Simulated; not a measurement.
## ScCu: how the half-step-shifted k-point mesh moves the results

Level of theory: DFT PBE, scalar-relativistic, plane waves, PAW.

```xyz
2
Lattice="3.2560 0.0000 0.0000 0.0000 3.2560 0.0000 0.0000 0.0000 3.2560" Properties=species:S:1:pos:R:3 pbc="T T T"
Sc    1.6280    1.6280    1.6280
Cu    0.0000    0.0000    0.0000
```

* plane-wave cutoff: 420 eV
* occupation rule: Gaussian smearing, 0.1 eV
* spin treatment: unpolarised

The atoms are held and the half-step-shifted k-point mesh is swept. Energies are extrapolated to zero smearing and count from the reference run, 14×14×14 Γ-centred mesh, Gaussian smearing 0.1 eV. The cell isn't necessarily relaxed at this level. Pressure is positive in compression.

| shifted mesh | ΔE (meV/atom) | P (GPa) | irreducible points |
| --- | --- | --- | --- |
| 8×8×8 | 6.13 | 0.41 | 20 |
| 10×10×10 | ? | ? | ? |
| 12×12×12 | 1.08 | 0.26 | 56 |

(1) Fill in the withheld rows.

Results:

(1) The withheld rows:

```csv
shifted mesh,ΔE (meV/atom),P (GPa),irreducible points
10×10×10,-2.62,0.15,35
```

Cost: 3 timed runs behind this (PBE single point; inputs of 2 atoms) took 0.61 to 1 s of wall time each, on 2 threads (processor not recorded). The program was a development build.
